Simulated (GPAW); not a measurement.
Runs of GPAW 26.7.0 on MnS. The structure is cubic, space group F-43m (No. 216). The conventional cell has a = 4.947 Å, b = 4.947 Å, c = 4.947 Å, α = 90.00°, β = 90.00°, γ = 90.00°. Mn (site symmetry -43m) is surrounded by 4 S at 2.14 Å. Around S (site symmetry -43m) lie 4 Mn at 2.14 Å. The cell is a database's computed one.

```tsv
task	level	potentials or basis	cell	smearing	optimizer	fmax	max steps	convergence	target pressure	gap on the mesh (eV)	pressure (GPa)	moment (μB)
relaxation of cell and atoms	PBE+D3(BJ)	GPAW PAW data sets (gpaw-data 1.2.1), pw	relaxed	fermi-dirac 0.05 eV	BFGS	0.02 eV/Å	60	density=1e-05 forces=0.0001	-	none	0.0	(a)
single point	PBE	GPAW PAW data sets (gpaw-data 1.2.1), pw	as given	gaussian 0.019 eV	-	-	-	-	-	none	3.8	0.22
single point	PBE	GPAW PAW data sets (gpaw-data 1.2.1), pw	as given	gaussian 0.028 eV	-	-	-	-	-	none	3.8	0.22
single point	PBE	GPAW PAW data sets (gpaw-data 1.2.1), pw	as given	gaussian 0.017 eV	-	-	-	-	-	none	3.8	0.22
relaxation of cell and atoms	revPBE	the program's PAW data sets (release 1.2.1) made for this functional, pw	relaxed to 1 GPa	fermi-dirac 0.05 eV	FIRE	0.02 eV/Å	40	density=1e-05 forces=0.0001	1 GPa	none	1.0	0.23
single point	PBE	GPAW PAW data sets (gpaw-data 1.2.1), pw	as given	gaussian 0.024 eV	-	-	-	-	-	none	3.8	0.22
single point	PBE	GPAW PAW data sets (gpaw-data 1.2.1), pw	as given	gaussian 0.026 eV	-	-	-	-	-	none	3.8	0.22
single point	PBE	GPAW PAW data sets (gpaw-data 1.2.1), pw	as given	gaussian 0.014 eV	-	-	-	-	-	none	3.8	0.22
```

Alike in all rows: spin collinear, ferromagnetic start; k mesh 9 × 9 × 9; cutoff (eV) 600.

Task: Fill in the values left out.

Result: (a) 0.20.

Caveats: the moment fell far below its start of 4 μB, so a state of higher moment may lie lower in energy; semilocal functionals often make such compounds metallic where correlation or magnetic order opens a gap, which also shifts bond lengths; each step starts from the last one's moments, so a moment once lost doesn't come back (some runs); the real-space grid changes only in steps as the cell moves (some runs); pairwise dispersion overbinds metals, which lowers pressure and volume (some runs).

A gap of «none» marks a metal or a gap under the smearing width.

Wall time of the runs with 2 atoms in the input: PBE single point (6 runs), 86 s to 1.7 min each; PBE+D3(BJ) cell relaxation, 2.7 min; revPBE cell relaxation, 4 min. They ran on one thread of Arm Neoverse N1. Each time covers all that its run computed. The hosts were shared with other jobs, which can slow a run.
